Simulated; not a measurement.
The system is MgTe.

```
Te Mg
1.0
     4.52000    0.00000    0.00000
    -2.26000    3.91443    0.00000
     0.00000    0.00000    7.33000
Te Mg
2 2
Direct
  0.66667 0.33333 0.88500
  0.33333 0.66667 0.38500
  0.66667 0.33333 0.50000
  0.33333 0.66667 0.00000
```

```yaml
Program: an electronic-structure code
Task: relaxation of cell and atoms
Functional: revPBE
Potentials_or_basis: built-in PAW
Cutoff: "420 eV (not typed: the program's choice for these potentials)"
k_mesh: 7 × 7 × 4
Occupations: fermi-dirac, width 0.05 eV
Spin: no spin polarisation
```

At the start: volume 32.42 Å³/atom.

Task: Where does the relaxation end?

Result: It ends after 6 steps and the volume is 35.41 Å³/atom (+9.2 %); space group P6_3mc (No. 186, to 0.05 Å).

The path:
| step | energy change (eV) | largest force (eV/Å) | volume (Å³) |
| --- | --- | --- | --- |
| 1 | 0.0000 | 0.2361 | 129.69 |
| 2 | -0.1080 | 0.0524 | 147.05 |
| 3 | -0.1282 | 0.0037 | 142.38 |
| 4 | -0.1287 | 0.0064 | 141.65 |
| 5 | -0.1288 | 0.0010 | 141.63 |
| 6 | -0.1296 | 0.0010 | 141.63 |

Final structure:
```
CELL_PARAMETERS angstrom
4.64987 0.00000 0.00000
-2.32494 4.02691 0.00000
0.00000 0.00000 7.56373
ATOMIC_POSITIONS crystal
Te 0.66667 0.33333 0.88080
Te 0.33333 0.66667 0.38080
Mg 0.66667 0.33333 0.50420
Mg 0.33333 0.66667 0.00420
```

Caveat: the plane-wave basis is chosen anew once the cell has moved, so the energies of steps on either side of that aren't comparable; the PAW data sets come from PBE, with cores solved anew for the run's functional, which leaves a small shift of forces and pressure.

A run of the revPBE cell relaxation behind this (4 atoms in its input) took 33 s on one thread of Intel Xeon at 2.3 GHz, with a peak memory of 0.42 GiB. The command was `dft run input.yaml --threads 1 --pin off --max-ram 3584MiB --backend cpu --events-out ev --progress --plain --runs-dir out`. The host was shared, and the program was a development build.
